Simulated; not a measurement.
Runs of the program on PtS2. It takes space group P-3m1 (No. 164, trigonal). The conventional cell has a = 3.543 Å, b = 3.543 Å, c = 5.039 Å, α = 90.00°, β = 90.00°, γ = 120.00°. Pt (site symmetry -3m) is surrounded by 6 S at 2.34 Å. Around S (site symmetry 3m) lie 3 Pt at 2.34 Å.

```tsv
level	cutoff (eV)	gap on the mesh (eV)	pressure (GPa)	largest force (eV/Å)
r2SCAN	274	1.20	(d)	1.22
LDA	275	0.91	(c)	0.81
PBEsol	274	(b)	6.4	0.95
PBE	274	(a)	11.6	1.26
```

Alike in all rows: task band structure; potentials or basis all-electron LAPW, scalar-relativistic; no spin polarisation; cell as given; k mesh 9 × 9 × 5; smearing fermi-dirac 0.05 eV; basis error allowed 0.002 eV/atom.

Q: Fill in the values left out.

A: (a) 1.03; (b) 0.96; (c) 3.6; (d) 9.3.

Caveats: spin-orbit coupling is left out, which moves the levels of the heavy elements; forces of over 1 eV/Å show positions far from the minimum, so gaps and moduli don't describe the material at rest (some runs).

A k mesh can miss the band edges, and the runs leave out spin-orbit coupling on Pt.

Wall time of the runs with 3 atoms in the input: LDA band structure, 27 s; PBEsol band structure, 28 s; PBE band structure, 28 s; r2SCAN band structure, 32 s. They ran on 2 threads of Arm Neoverse V1. This isn't a like-for-like benchmark. The hosts were shared, and the program was a development build.
